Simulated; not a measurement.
Relax this structure to zero stress and force, keeping its symmetry:

```cif
data_structure
_symmetry_space_group_name_H-M 'P 1'
_symmetry_Int_Tables_number 1
_cell_length_a 5.6074
_cell_length_b 5.6074
_cell_length_c 5.6074
_cell_angle_alpha 104.460
_cell_angle_beta 104.460
_cell_angle_gamma 120.040
_cell_volume 132.21
loop_
_atom_site_label
_atom_site_type_symbol
_atom_site_fract_x
_atom_site_fract_y
_atom_site_fract_z
_atom_site_occupancy
In1 In 0.15800 0.65800 0.81600 1
In2 In 0.65800 0.84200 0.50000 1
In3 In 0.84200 0.34200 0.18400 1
In4 In 0.34200 0.15800 0.50000 1
Ag1 Ag 0.75000 0.75000 0.00000 1
Ag2 Ag 0.25000 0.25000 0.00000 1
```

Method: DFT PBE, scalar-relativistic, plane waves, PAW.

Settings: cutoff 420 eV, Γ-centred mesh 8×8×8 on the computed 6-atom cell, Gaussian smearing of 0.10 eV; no spin polarisation.

**Question.** What does it relax to?

**Answer.** The volume increases by 1.36 Å³/atom to 23.39 Å³/atom, and the energy falls by 17.8 meV/atom. Final structure:
Space group I4/mcm (No. 140). a = 6.947 Å, b = 6.947 Å, c = 5.818 Å, α = 90.00°, β = 90.00°, γ = 90.00°
| atom | site | symmetry | x | y | z |
| --- | --- | --- | --- | --- | --- |
| In | 8h | m.2m | 0.6552 | 0.1552 | 0.0000 |
| Ag | 4a | 422 | 0.0000 | 0.0000 | 0.7500 |

Course of the relaxation (steps run on the plane waves of an earlier cell, and the basis is chosen afresh near the end, so energy and pressure can step there; trial steps that raised the energy were taken back; energies are free energies):

```json
{"step": "1", "E − E_final (meV/atom)": "17.8", "largest force component (eV/Å)": "0.140", "P (GPa)": "3.68", "V (Å³/atom)": "22.03"}
{"step": "2", "E − E_final (meV/atom)": "2.4", "largest force component (eV/Å)": "0.022", "P (GPa)": "-0.98", "V (Å³/atom)": "23.88"}
{"step": "3", "E − E_final (meV/atom)": "0.6", "largest force component (eV/Å)": "0.009", "P (GPa)": "-0.17", "V (Å³/atom)": "23.47"}
{"step": "4", "E − E_final (meV/atom)": "0.4", "largest force component (eV/Å)": "0.001", "P (GPa)": "0.00", "V (Å³/atom)": "23.39"}
{"step": "5", "E − E_final (meV/atom)": "0.4", "largest force component (eV/Å)": "0.000", "P (GPa)": "0.00", "V (Å³/atom)": "23.39"}
{"step": "6", "E − E_final (meV/atom)": "0.0", "largest force component (eV/Å)": "0.000", "P (GPa)": "-0.01", "V (Å³/atom)": "23.39"}
```

Time and hardware: the PBE cell relaxation behind this (6 atoms in its input) took 2.3 min of wall time on one thread (processor not recorded). The program was a development build.
